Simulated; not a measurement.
# MgH₂O₂ — O-17 NMR of the central transition

Cell: a measured structure from the Crystallography Open Database (COD) whose atoms were relaxed with PBE, the cell held.

```
Mg H O
1.0
     2.72625   -1.57400    0.00000
     2.72625    1.57400    0.00000
     0.00000    0.00000    4.77900
Mg H O
1 2 2
Cartesian
  0.0000 0.0000 0.0000
  1.8174 0.0000 2.7623
  3.6351 0.0000 2.0167
  1.8174 0.0000 3.7303
  3.6351 0.0000 1.0487
```

Sites (sets of like atoms) are named by element and the number of their first atom in this list.

Level of theory: DFT, PBE, plane waves and PAW, scalar-relativistic, 420 eV cutoff, Γ-centred 7×7×4 k-points, Fermi–Dirac smearing 0.02 eV.

O-17 has I = 5/2 and Q = -25.58 mb (Pyykkö 2018); at 28.2 T its Larmor frequency is ν₀ = 162.8 MHz. Only the quadrupole interaction is simulated: positions count from each site's isotropic chemical shift, and J coupling is left out, as are shift anisotropy and dipolar coupling, which fast spinning averages.

Simulated pattern of one O site (fast magic-angle spinning, Gaussian broadening 0.2 kHz):

```tsv
offset (kHz)	height
-6.181	0
-5.999	1
-5.817	4
-5.635	5
-5.453	5
-5.271	5
-5.089	5
-4.907	5
-4.725	5
-4.543	6
-4.361	6
-4.179	6
-3.997	7
-3.815	32
-3.633	78
-3.451	55
-3.269	43
-3.087	39
-2.905	36
-2.723	35
-2.541	34
-2.359	34
-2.177	35
-1.995	36
-1.813	37
-1.631	40
-1.449	45
-1.267	53
-1.085	73
-0.903	100
-0.721	24
-0.539	0
```

Task: Which |C_Q| and η does the pattern imply?

Result: The pattern spans 5.10 kHz before broadening and its centre of gravity is at -2.38 kHz, which fixes P_Q; the places of the horns and steps fix η. That gives P_Q = 8.03 MHz, |C_Q| = 8.03 MHz and η = 0.00. The sign of C_Q can't be read from the pattern.

An axis of threefold or higher order runs through O, so V_zz lies along it and η is zero.

Time and hardware: the run behind this (5 atoms in its input) took 4.1 s of wall time on one thread of AMD EPYC 9R45 (Zen 5). Command: `dft run input.yaml --threads 1 --pin off --max-ram 3072MiB --backend cpu --events-out ev --progress --plain --runs-dir out`. The host was shared, so the time is rough. The program was a development build.
